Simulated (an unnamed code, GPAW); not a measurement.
# RbBH$_{4}$ with GLLB-SC from a Python script

These are simulated results from GPAW 26.7.0, not measurements. The cell began as a database structure and was relaxed with r2SCAN in plane waves (unnamed code). It may be hypothetical. All runs are without spin polarisation.

It is cubic, F-43m (No. 216); conventional cell a = 6.933 Å, 13.88 Å³ an atom. Rb has 12 H at 2.93 Å and 6 B at 3.47 Å; B has 4 H at 1.22 Å and 6 Rb at 3.47 Å; H has 1 B at 1.22 Å and 3 Rb at 2.93 Å.

GLLB-SC is a model potential. Its fundamental gap is the Kohn-Sham gap plus a derivative discontinuity, which the script evaluates at the band edges among the listed k points. Its total energy isn't variational and serves nothing here.

Input script:

```python
import json
from ase import Atoms
from gpaw import GPAW, PW, FermiDirac

atoms = Atoms(['Rb', 'B', 'H', 'H', 'H', 'H'],
              cell=[[0.0, 3.46636504, 3.46636504], [3.46636504, 0.0, 3.46636504], [3.46636504, 3.46636504, 0.0]],
              scaled_positions=[[0.0, 0.0, 0.0], [0.5, 0.5, 0.5], [0.601974666, 0.601974666, 0.601974666], [0.194076001, 0.601974666, 0.601974666], [0.601974666, 0.601974666, 0.194076001], [0.601974666, 0.194076001, 0.601974666]],
              pbc=True)
calc = GPAW(mode=PW(400), xc='GLLBSC', kpts={'size': (4, 4, 4), 'gamma': True},
            occupations=FermiDirac(0.02), maxiter=100, legacy_gpaw=True, txt='gpaw.txt')
atoms.calc = calc
res = {'energy': atoms.get_potential_energy(force_consistent=True)}
res['electrons'] = calc.get_number_of_electrons()
res['k'] = calc.get_ibz_k_points().tolist()
res['levels'] = [calc.get_eigenvalues(kpt=i).tolist() for i in range(len(res['k']))]
points = [[0.0, 0.0, 0.0], [-0.5, -0.5, 0.0], [-0.375, -0.375, 0.25], [-0.375, 0.0, 0.375], [0.0, 0.0, 0.5], [-0.5, -0.25, 0.25], [0.0, 0.5, 0.5]]
bands = calc.fixed_density(kpts=points, symmetry='off', nbands=round(res['electrons']) // 2 + 6, convergence={'bands': -2}, txt='bands.txt')
res['points'] = [bands.get_eigenvalues(kpt=i).tolist() for i in range(len(points))]
homo, lumo = bands.get_homo_lumo()
potential = calc.hamiltonian.xc.response.calculate_discontinuity_potential(homo, lumo)
res['discontinuity'] = bands.hamiltonian.xc.response.calculate_discontinuity(potential)
json.dump(res, open('results.json', 'w'))
print('free energy (eV):', round(res['energy'], 5))
```

Command: `python run.py`.

The log gpaw.txt, trimmed of paths, versions and times, then the last line on the terminal. An iter line gives the energy in eV and the logarithms of the changes of orbitals (plane waves alone) and density (c: converged):

```
___ ___ ___ _ _ _
 |   |   |_  | | | |

 | | | | | . | | | |

 |__ |  _|___|_____|  26.7.0
 |___|_|

Input parameters:
  kpts: {gamma: True,
         size: (4, 4, 4)}
  maxiter: 100
  mode: {ecut: 400.0,
         name: pw}
  occupations: {fixmagmom: False,
                name: fermi-dirac,
                width: 0.02}
  xc: GLLBSC

System changes: positions, numbers, cell, pbc, initial_charges, initial_magmoms

Initialize ...

species:
  Rb:
    name:    Rubidium
    Z:       37.0
    valence: 9
    core:    28
    charge:  0.0  # [|e|]
    compensation charges:
      type: gauss
      rc: 0.38  # [Å]
      lmax: 2
    cutoffs:
      filter: 2.43  # [Å]
      core: 1.99  # [Å]
    projectors
    | kind |    occ | energy [eV] | rcut [Å] |

    |------|--------|-------------|----------|

    |   4s |  2.000 |     -31.799 |    1.376 |

    |   5s |  1.000 |      -3.005 |    1.376 |

    |   4p |  6.000 |     -15.869 |    1.270 |

    |    p |        |      11.343 |    1.270 |

    |    d |        |       0.000 |    1.217 |

    Using partial waves for Rb as LCAO basis

  B:
    name:    Boron
    Z:       5.0
    valence: 3
    core:    2
    charge:  0.0  # [|e|]
    compensation charges:
      type: gauss
      rc: 0.20  # [Å]
      lmax: 2
    cutoffs:
      filter: 1.14  # [Å]
      core: 1.38  # [Å]
    projectors
    | kind |    occ | energy [eV] | rcut [Å] |

    |------|--------|-------------|----------|

    |   2s |  2.000 |     -10.319 |    0.635 |

    |   2p |  1.000 |      -4.115 |    0.635 |

    |    s |        |      16.892 |    0.635 |

    |    p |        |      23.096 |    0.635 |

    |    d |        |       0.000 |    0.635 |

    Using partial waves for B as LCAO basis

  H:
    name:    Hydrogen
    Z:       1.0
    valence: 1
    core:    0
    charge:  0.0  # [|e|]
    compensation charges:
      type: gauss
      rc: 0.15  # [Å]
      lmax: 2
    cutoffs:
      filter: 0.85  # [Å]
      core: 0.53  # [Å]
    projectors
    | kind |    occ | energy [eV] | rcut [Å] |

    |------|--------|-------------|----------|

    |   1s |  1.000 |     -10.450 |    0.476 |

    |    s |        |      16.761 |    0.476 |

    |    p |        |       0.000 |    0.476 |

    Using partial waves for H as LCAO basis

Reference energy: -81766.554909  # eV

Spin-paired calculation

Convergence criteria:
 Maximum [total energy] change in last 3 cyles: 0.0005 eV / valence electron
 Maximum integral of absolute [dens]ity change: 0.0001 electrons / valence electron
 Maximum integral of absolute [eigenst]ate change: 4e-08 eV^2 / valence electron
 Maximum number of scf [iter]ations: 100
 (Square brackets indicate name in SCF output, whereas a 'c' in
 the SCF output indicates the quantity has converged.)

Symmetries present (total): 24

  ( 1  0  0)  ( 1  0  0)  ( 1  0 -1)  ( 1  0 -1)  ( 1 -1  0)  ( 1 -1  0)
  ( 0  1  0)  ( 0  0  1)  ( 0  1 -1)  ( 0  0 -1)  ( 0 -1  1)  ( 0 -1  0)
  ( 0  0  1)  ( 0  1  0)  ( 0  0 -1)  ( 0  1 -1)  ( 0 -1  0)  ( 0 -1  1)

  ( 0  1  0)  ( 0  1  0)  ( 0  1 -1)  ( 0  1 -1)  ( 0  0  1)  ( 0  0  1)
  ( 1  0  0)  ( 0  0  1)  ( 1  0 -1)  ( 0  0 -1)  ( 1  0  0)  ( 0  1  0)
  ( 0  0  1)  ( 1  0  0)  ( 0  0 -1)  ( 1  0 -1)  ( 0  1  0)  ( 1  0  0)
[... 1 lines left out ...]
  ( 0  0 -1)  ( 0  0 -1)  ( 0 -1  1)  ( 0 -1  1)  ( 0 -1  0)  ( 0 -1  0)
  ( 1  0 -1)  ( 0  1 -1)  ( 1 -1  0)  ( 0 -1  0)  ( 1 -1  0)  ( 0 -1  1)
  ( 0  1 -1)  ( 1  0 -1)  ( 0 -1  0)  ( 1 -1  0)  ( 0 -1  1)  ( 1 -1  0)

  (-1  1  0)  (-1  1  0)  (-1  0  1)  (-1  0  1)  (-1  0  0)  (-1  0  0)
  (-1  0  1)  (-1  0  0)  (-1  1  0)  (-1  0  0)  (-1  1  0)  (-1  0  1)
  (-1  0  0)  (-1  0  1)  (-1  0  0)  (-1  1  0)  (-1  0  1)  (-1  1  0)

64 k-points: 4 x 4 x 4 Monkhorst-Pack grid + [1/8,1/8,1/8]
8 k-points in the irreducible part of the Brillouin zone
       k-points in crystal coordinates                weights
   0:     0.00000000    0.00000000    0.00000000          1/64
   1:     0.25000000    0.25000000    0.00000000          6/64
   2:     0.25000000    0.25000000    0.25000000          8/64
   3:     0.50000000    0.25000000   -0.25000000          6/64
   4:     0.50000000    0.25000000    0.25000000         12/64
   5:     0.50000000    0.50000000    0.00000000          3/64
   6:     0.50000000    0.50000000    0.25000000         24/64
   7:     0.50000000    0.50000000    0.50000000          4/64

Wave functions: Plane wave expansion
  Cutoff energy: 400.000 eV
  Number of coefficients (min, max): 1459, 1540
  Pulay-stress correction: 0.000000 eV/Ang^3 (de/decut=0.000000)
  Using FFTW library
  ScaLapack parameters: grid=1x1, blocksize=None
  Wavefunction extrapolation:
    Improved wavefunction reuse through dual PAW basis

Occupation numbers: Fermi-Dirac:
  width: 0.0200  # eV

Eigensolver
   Davidson(niter=2)

Densities:
  Coarse grid: 24*24*24 grid
  Fine grid: 48*48*48 grid
  Total Charge: 0.000000

Density mixing:
  Method: separate
  Backend: msr1
  Linear mixing parameter: 0.05
  old densities: 10
  Width of damping distribution: 1.1
  Damping of long wavelength oscillations: 20

Hamiltonian:
  XC and Coulomb potentials evaluated on a 48*48*48 grid
  Using the GLLBSC Exchange-Correlation functional
  External potential:
    NoExternalPotential

XC parameters: GLLBSC functional being used consists of
  -----------------------------------------------------------------------
  | Weight | Module     | Description                                   |

  -----------------------------------------------------------------------
  |  1.000 | SCREENING  | GGA_X_PBE_SOL with 2 nearest neighbor stencil |

  |  1.000 | RESPONSE   | eps=0.0500 eV                                 |

  |  1.000 | XC         | GGA_C_PBE_SOL with 2 nearest neighbor stencil |

  -----------------------------------------------------------------------

Total number of cores used: 1

Number of atoms: 6
Number of atomic orbitals: 13
Number of bands in calculation: 13
Number of valence electrons: 16
Bands to converge: occupied

... initialized

Initializing position-dependent things.

Density initialized from atomic densities
Creating initial wave functions:
  13 bands from LCAO basis set
Positions:
   0 Rb     0.000000    0.000000    0.000000    ( 0.0000,  0.0000,  0.0000)
   1 B      3.466365    3.466365    3.466365    ( 0.0000,  0.0000,  0.0000)
   2 H      4.173328    4.173328    4.173328    ( 0.0000,  0.0000,  0.0000)
   3 H      4.173328    2.759402    2.759402    ( 0.0000,  0.0000,  0.0000)
   4 H      2.759402    2.759402    4.173328    ( 0.0000,  0.0000,  0.0000)
   5 H      2.759402    4.173328    2.759402    ( 0.0000,  0.0000,  0.0000)

Unit cell:
           periodic     x           y           z      points  spacing
  1. axis:    yes    0.000000    3.466365    3.466365    24     0.1668
  2. axis:    yes    3.466365    0.000000    3.466365    24     0.1668
  3. axis:    yes    3.466365    3.466365    0.000000    24     0.1668

  Lengths:   4.902180   4.902180   4.902180
  Angles:   60.000000  60.000000  60.000000

Effective grid spacing dv^(1/3) = 0.1820

iter:   1   -29.523377
iter:   2   -27.393630   -0.80  -0.81
iter:   3   -26.193103   -1.04  -0.82
iter:   4   -25.580755   -0.92  -1.02
iter:   5   -25.246913   -1.69  -0.93
iter:   6   -24.597548   -2.13  -1.09
iter:   7   -24.381856   -2.97  -1.26
iter:   8   -23.892130   -1.72  -1.28
iter:   9   -23.833928   -2.89  -2.36
iter:  10   -23.885366   -3.38  -2.27
iter:  11   -23.858260   -4.72  -2.60
iter:  12   -23.857237   -6.22  -3.43
iter:  13   -23.855972c  -6.97  -3.73
iter:  14   -23.855998c  -7.75c -4.59c

Converged after 14 iterations.

Energy contributions relative to reference atoms: (reference = -81766.554909)

Kinetic:        +14.470566
Potential:      -15.573079
External:        +0.000000
XC:             -22.552075
Entropy (-ST):   -0.000000
Local:           -0.201410
SIC:             +0.000000
--------------------------
Free energy:    -23.855998
Extrapolated:   -23.855998

GLLBSC response reference energy: -4.99224 eV (from HOMO)

Showing only first 2 kpts
 Kpt  Band  Eigenvalues  Occupancy
  0     6     -4.99185    2.00000
  0     7     -4.99185    2.00000
  0     8      2.69014    0.00000
  0     9      4.04463    0.00000

  1     6     -5.03048    2.00000
  1     7     -5.03046    2.00000
  1     8      3.04304    0.00000
  1     9      3.76939    0.00000

Fermi level: -2.80317

Gap: 7.603 eV
Transition (v -> c):
  (s=0, k=0, n=7, [0.00, 0.00, 0.00]) -> (s=0, k=5, n=8, [0.50, 0.50, 0.00])
Direct/indirect transitions are different
Direct gap: 7.660 eV
Transition at: (s=0, k=5, n=7, [0.50, 0.50, 0.00])

free energy (eV): -23.856
```

The gap in the log is over the mesh alone; results.json adds the listed points. GLLB-SC gives a gap of 11.16 eV (7.603 eV Kohn-Sham over the listed points plus 3.553 eV discontinuity). On the same cell, plane-wave PBE (unnamed code, 6×6×6 k points and the special points) gives a gap of 6.09 eV and r2SCAN a gap of 6.49 eV; on shared hosts these took about 5.3 and 12 core-seconds on the 6-atom cell. Semilocal gaps usually lie below measured ones.

The runs are scalar-relativistic, without spin-orbit coupling.
